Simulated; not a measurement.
## CrCuSe2 (R3m): the volume from the results

```
CELL_PARAMETERS angstrom
1.83800 1.06117 6.45667
-1.83800 1.06117 6.45667
0.00000 -2.12234 6.45667
ATOMIC_POSITIONS crystal
Cr 0.00000 0.00000 0.00000
Cu 0.14400 0.14400 0.14400
Se 0.26100 0.26100 0.26100
Se 0.73900 0.73900 0.73900
```

The reference geometry is a structure as deposited in COD; nothing is relaxed.

Settings: LDA, 8×8×8 k mesh, Fermi–Dirac smearing of 0.05 eV. PAW means the program on its default frozen-core files. Site moments are integrated in spheres about the atoms. Start moments (μB): Cr1 3.

The cell is scaled evenly, and every run starts from the same moments. Some of the runs:

```tsv
V/V₀	cell moment (μB)	largest site moment (μB)	F − F(V₀) (meV/atom)
0.8	2.37	2.07	108
0.85	2.61	2.30	21
1.05	3.00	2.86	44
```

Another run of the series gave cell moment (μB) = 2.94, largest site moment (μB) = 2.66, F − F(V₀) (meV/atom) = -23. At which V/V₀ was it made?
A. 0.9
B. 1.18
C. 1.1
D. 0.72
E. 0.95

E. V/V₀ = 0.95.

Another run of the series gave cell moment (μB) = 2.82, largest site moment (μB) = 2.51, F − F(V₀) (meV/atom) = -19. At which V/V₀ was it made?
A. 0.72
B. 0.9
C. 1.1
D. 0.95
E. 1.18

B. V/V₀ = 0.9.

The whole series:

```
V/V₀  cell moment (μB)  largest site moment (μB)  F − F(V₀) (meV/atom)
0.72              1.78                      1.54                   389
 0.8              2.37                      2.07                   108
0.85              2.61                      2.30                    21
 0.9              2.82                      2.51                   -19
0.95              2.94                      2.66                   -23
   1              2.99                      2.77                     0
1.05              3.00                      2.86                    44
 1.1              3.00                      2.93                   105
1.18              3.00                      3.05                   224
```

The PAW files were made with PBE; the program remakes their cores once for the run's functional and then keeps them frozen. Under strong compression frozen cores are worth checking against an all-electron run. None of this fixes the real material's magnetic order: only patterns that fit the cell were computed, without spin fluctuations and on one mesh and smearing, with a functional that can overstate moments.

Timing: 9 timed runs behind this (inputs of 4 atoms) took 14 to 22 s of wall time each (median 17 s), on 2 threads of Intel Xeon 6975P-C (Granite Rapids). Launch command: `dft run input.yaml --threads 2 --pin off --max-ram 6144MiB --backend cpu --events-out ev --progress --plain --runs-dir out`. The hosts were shared with other jobs. The program was a development build.
